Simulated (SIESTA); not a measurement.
NiAg4O2, a slab with vacuum:

```
CELL_PARAMETERS angstrom
2.91930 0.00000 0.00000
-1.45965 2.52819 0.00000
0.00000 0.00000 25.28286
ATOMIC_POSITIONS crystal
Ag 0.66667 0.33333 0.29664
Ag 0.00000 0.00000 0.38653
O 0.33333 0.66667 0.45955
Ni 0.66667 0.33333 0.50000
O 0.00000 0.00000 0.54045
Ag 0.33333 0.66667 0.61347
Ag 0.66667 0.33333 0.70336
```

Base run:

* Program: SIESTA 5.4.2
* Functional: PBE
* Potentials or basis: PseudoDojo 0.4 standard (PBE files)
* Basis: DZP (energy shift 0.003 Ry; two zetas on semicore shells)
* Grid cutoff: 800 Ry
* Energy shift: 0.003 Ry
* k mesh: 10 × 10 × 1
* Occupations: fermi-dirac, width 0.05 eV
* Spin: collinear spin, zero start
* Starting moments: [0.0, 0.0, 0.0, 0.0, 0.0, 0.0, 0.0] μB

Its results: band gap on the k mesh none (metal or under the smearing width); net moment 0.00 μB per cell; largest force 0.370 eV/Å.

Q: The run is repeated on the same cell with these changes: spin from collinear spin, zero start to collinear spin, fm_larger start; moments at the start from [0.0, 0.0, 0.0, 0.0, 0.0, 0.0, 0.0] to [0.0, 0.0, 0.0, 2.5, 0.0, 0.0, 0.0]. What comes out?

A: Band gap on the k mesh none (metal or under the smearing width); net moment 1.07 μB per cell; site moments Ag +0.03, +0.05; O +0.08; Ni +0.76 μB; largest force 0.385 eV/Å.

Caveats: the basis of atomic orbitals isn't converged, which shifts pressures, moduli and gaps; semilocal functionals often make such compounds metallic where correlation or magnetic order opens a gap, which also shifts bond lengths.

Of two timed runs behind this (PBE single point; inputs of 7 atoms), the shorter needed 3.7 min of wall time and the longer 5.1 min, on one thread of Arm Neoverse V1. The hosts were shared, so the times are rough.
